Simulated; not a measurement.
Input and command of a calculation (plane waves; scalar-relativistic PAW potentials unless the input names others):

```yaml
crystal:
  lattice:
    - [-1.6506545192, 1.6506545192, 1.6506545192]
    - [1.6506545192, -1.6506545192, 1.6506545192]
    - [1.6506545192, 1.6506545192, -1.6506545192]
  atoms:
    - { symbol: Au, position: [0.0, 0.0, 0.0] }
basis:
  ecutwfc: 420
kpoints:
  mp_grid: { grid: [1, 1, 1] }
hamiltonian:
  xc: pbe
scf:
  occupations: { method: gaussian, width: 0.15 }
  max_iter: 75
output:
  forces: true
  eigenvalues: true
  stress: true
```

```bash
dft run input.yaml --threads 1 --pin off --max-ram 2560MiB --backend cpu --events-out ev --progress --plain --runs-dir out
```

Abridged log:
```
Pseudopotentials: kind: paw
Pseudopotential: Au, paw, valence charge 19, recommended cutoff 420 eV (normal)
Functional definition: PBE
Crystal: 1 atom, lattice volume = 17.990 Å³
Basis set: ecut = 420 eV, 369 PW (Γ), exchange–correlation on 40×40×40 points (8 copies of the dense FFT grid, shifted against one another)
Bands: 14, of which v1, the nominal top of the filled ones, is band 10 counted from 1 (9 counted from 0)
Symmetry: 48 space group operations
Space group: Im-3m (ITA 229), of the structure as read, at distance tolerance 2.6e-5 Å
k-points: 1
Initial density: superposition of atomic densities (neutral atoms: chi_scale 0, normalization atom), corrected by the library's trained network
Initial wavefunctions: pseudopotential atomic-orbital guess
Functional: x = pbe(κ = 0.804, μ = 0.21951497), c = pbe(β = 0.06672455)
SCF iter   1: F=—  HF=-13159.350336 eV  |F-HF|=—  |Δ(HF+E_count)|=         —  Δρ=6.95e-2  dr2=3.37e-1  ethr=1.77e-3  ⟨swp⟩=4.0  Hψ=65  notcnv=0
SCF iter   2: F=—  HF=-13159.301968 eV  |F-HF|=—  |Δ(HF+E_count)|=   4.84e-2  Δρ=3.18e-2  dr2=5.13e-2  ethr=1.77e-3  ⟨swp⟩=2.0  Hψ=26  notcnv=0
SCF iter   3: F=—  HF=-13159.304035 eV  |F-HF|=—  |Δ(HF+E_count)|=   2.07e-3  Δρ=8.19e-3  dr2=4.19e-3  ethr=2.70e-4  ⟨swp⟩=1.0  Hψ=14  notcnv=0
SCF iter   4: F=—  HF=-13159.304245 eV  |F-HF|=—  |Δ(HF+E_count)|=   2.11e-4  Δρ=4.68e-4  dr2=9.31e-6  ethr=2.21e-5  ⟨swp⟩=2.0  Hψ=20  notcnv=0
SCF iter   5: F=—  HF=-13159.304193 eV  |F-HF|=—  |Δ(HF+E_count)|=   5.22e-5  Δρ=7.50e-5  dr2=5.54e-7  ethr=4.90e-8  ⟨swp⟩=2.0  Hψ=22  notcnv=0
SCF iter   6: F=-13159.304193 eV  HF=-13159.304193 eV  |F-HF|=6.86e-10  |Δ(HF+E_count)|=   2.05e-7  Δρ=6.47e-6  dr2=1.95e-9  ethr=5.26e-10  ⟨swp⟩=5.0  Hψ=69  notcnv=0
SCF 1 converged in 6 iterations: F = -13159.304193 eV  dr2 = 1.95e-9
SCF converged after 6 iterations
Free energy (F): -13159.304193 eV
Harris-Foulkes:  -13159.304193 eV  (|F-HF|=6.86e-10)
Internal energy: -13159.169372 eV  (E = F + TS)
E sigma→0 (E₀):  -13159.236782 eV
Entropy (-TS):   -0.134821 eV (-134.821 meV/atom)
Fermi energy:    15.953260 eV
--- Forces (eV/Å), atoms counted from 1 ---
  atom   1  Au     0.00000000     0.00000000     0.00000000
--- Stress (GPa, compression-positive) ---
      -71.045496       0.000000       0.000000
        0.000000     -71.045496       0.000000
        0.000000       0.000000     -71.045496
  P = ⅓ Tr σ = -71.0455 GPa (-710.455 kbar)
```

Question: What should be changed?

Answer: The fault is one k-point for a small cell (kpoints.mp_grid.grid: [14, 14, 14] → [1, 1, 1], the first being the value of the sound run). Setting it back cures it. The run converged all the same, with an energy at zero smearing 9.9 eV/atom below the reference's, pressure -71.05 GPa, largest force 0.000 eV/Å, no gap on the mesh, so convergence alone doesn't show that an input is right. A reference run from the same start on usual settings converged with pressure -0.02 GPa, largest force 0.000 eV/Å, no gap on the mesh.

Time: 0.71 s on 1 thread of Intel(R) Xeon(R) Processor @ 2.50GHz (Skylake/Cascade Lake) (shared host), peak memory 0.27 GiB.